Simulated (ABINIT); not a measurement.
GaSe:

```
CELL_PARAMETERS angstrom
1.88709 1.08951 8.70470
-1.88709 1.08951 8.70470
0.00000 -2.17902 8.70470
ATOMIC_POSITIONS crystal
Se 0.57597 0.57597 0.57597
Se 0.75767 0.75767 0.75767
Ga 0.95354 0.95354 0.95354
Ga 0.04681 0.04681 0.04681
```

Measurements of this composition are mostly on another form, of space group No. 187.

Base run:

| Item | Value |
| --- | --- |
| Program | ABINIT 10.8.3 (patched build) |
| Functional | LDA |
| Potentials or basis | JTH PAW LDA v2.0 |
| Cutoff | 463 eV |
| k mesh | 8 × 8 × 8 |
| Occupations | fermi-dirac, width 0.05 eV |
| Spin | no spin polarisation |

Its results: band gap on the k mesh 1.10 eV, direct; pressure -2.3 GPa; largest force 0.127 eV/Å.

**Question.** The run is repeated on the same cell with these changes: functional from LDA to PBEsol; potentials or basis from JTH PAW LDA v2.0 to JTH PAW PBE v2.0. What comes out?

**Answer.** Band gap on the k mesh 1.26 eV, direct; pressure -0.5 GPa; largest force 0.072 eV/Å.

Caveats: the PAW data sets were made with another functional, which shifts forces and pressure a little (some runs).

A k mesh can miss the band edges.

Wall-clock times with 4 atoms in the input: PBEsol band structure, 7.5 min; LDA band structure, 8.2 min. They ran on one thread of Intel Xeon 6975P-C (Granite Rapids). Launch command: `abinit run.abi > log 2>&1`. This isn't a like-for-like benchmark. The hosts were shared, so the times are rough.
